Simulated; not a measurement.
AlFe:

```
Fe Al
1.0
     2.91000    0.00000    0.00000
     0.00000    2.91000    0.00000
     0.00000    0.00000    2.91000
Fe Al
1 1
Direct
  0.50000 0.50000 0.50000
  0.00000 0.00000 0.00000
```

Base run:

- Program: an electronic-structure code
- Functional: PBEsol
- Potentials or basis: built-in PAW
- Cutoff: 420 eV (not typed: the program's choice for these potentials)
- k mesh: 8 × 8 × 8
- Occupations: fermi-dirac, width 0.05 eV
- Spin: collinear spin, ferromagnetic start
- Starting moments: [4.5, 0.0] μB
- Fixed moment: 4.5 μB

Its results: pressure 41.1 GPa; site moments Fe +3.60; Al +0.28 μB.

The run is repeated on the same cell with these changes: fixed moment from 4.5 μB to 6 μB; moments at the start from [4.5, 0.0] to [6.0, 0.0]. What comes out?

Pressure 75.9 GPa; site moments Fe +4.23; Al +0.59 μB.

Caveats: the pressure on the cell as given is tens of GPa; the total moment is fixed, so each spin has its own Fermi level; the PAW data sets come from PBE, with cores solved anew for the run's functional, which leaves a small shift of forces and pressure; the thresholds are loose for stress.

Cost: of two timed runs behind this (PBEsol single point; inputs of 2 atoms), the shorter took 0.78 s of wall time and the longer 0.85 s, on 2 threads of Intel Xeon 6975P-C (Granite Rapids). The hosts were shared, and the program was a development build.
